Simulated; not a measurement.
Crystal: PbS.

```xyz
2
Lattice="4.0897 0.0000 0.0000 -2.0448 3.5418 0.0000 0.0000 0.0000 3.7882" Properties=species:S:1:pos:R:3 pbc="T T T"
Pb    0.0000    0.0000    0.0000
S     2.0448    1.1806    1.8941
```

Measurements of this composition are mostly on another form, of space group No. 225.

Base run:

```yaml
Program: an electronic-structure code
Functional: LDA
Potentials_or_basis: all-electron LAPW, scalar-relativistic
Cutoff: 170 eV (chosen from the basis error)
Basis_error_allowed: 0.001 eV/atom
k_mesh: 8 × 8 × 7
Occupations: fermi-dirac, width 0.05 eV
Spin: no spin polarisation
```

Its results: pressure -4.4 GPa.

Task: After a change of settings the same cell gave: pressure -0.9 GPa. Which change was it?
A. functional from LDA to r2SCAN
B. functional from LDA to PBEsol
C. functional from LDA to PBE

Result: A.

Timing: 4 timed runs behind this (inputs of 2 atoms) took 25 to 27 s of wall time each, on one thread of Intel Xeon at 2.7 GHz. The hosts were shared, so the times are rough. The program was a development build.
